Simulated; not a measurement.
## Ga$_{2}$BiAs: what symmetry allows forces and stress to be

```
Ga Bi As
1.0
     4.26789    0.00000    0.00000
     0.00000    4.03254    0.25801
     0.00000    0.36875    6.28593
Ga Bi As
2 1 1
Direct
  0.50000 0.04125 0.73654
  0.00000 0.51126 0.27047
  0.00000 0.97365 0.01462
  0.50000 0.47384 0.47837
```

Theory: DFT PBE, scalar-relativistic, plane waves, PAW.

Cutoff 420 eV; k points 10×10×6 on the computed 4-atom cell (Γ-centred); Gaussian smearing, width 0.10 eV; no spin polarisation.

This distorted cell has space group Pm, with 2 operations.

Problem. Without a calculation: in which directions can each atom feel a force?

Solution. A force must be left unchanged by every operation that keeps its atom in place, so it lies in the space that those operations leave fixed. Atoms that the group maps onto each other feel forces of one size.
```tsv
atom	site symmetry	operations at the site	equivalent to atom	allowed force (Cartesian)
Ga1	m	2	1	in the plane normal to (1.00, 0.00, 0.00)
Ga2	m	2	2	in the plane normal to (1.00, 0.00, 0.00)
Bi3	m	2	3	in the plane normal to (1.00, 0.00, 0.00)
As4	m	2	4	in the plane normal to (1.00, 0.00, 0.00)
```

That leaves 8 independent force components of 12, tied by 2 conditions that the forces sum to zero, so 6 remain. A relaxation in this cell that keeps the symmetry moves the atoms in these directions alone.

Problem. And the stress tensor?

Solution. It must be invariant under the point group, which leaves 4 independent components: xz, xy vanish.

Problem. Do the computed values obey this?

Solution. Yes. Forces (eV/Å):
```
Ga1  0.000 -2.186  1.091
Ga2  0.000 -3.747  2.405
Bi3  0.000  3.802 -3.066
As4  0.000  2.131 -0.430
```

Stress (GPa, compression positive, xx yy zz yz xz xy): 0.63 14.87 7.75 -13.31 0.00 0.00. The program imposes the same operations on density, forces and stress, so this confirms the analysis and is no independent test of the calculation.

Spin–orbit coupling is left out, which can shift energies with elements as heavy as these.

Time and hardware: the PBE single point behind this (4 atoms in its input) needed 2 min (wall time) on one thread (processor not recorded). Launch command: `dft run input.yaml --threads 1 --pin off --max-ram 1331MiB --backend cpu --events-out ev --progress --plain --runs-dir out`. The program was a development build.
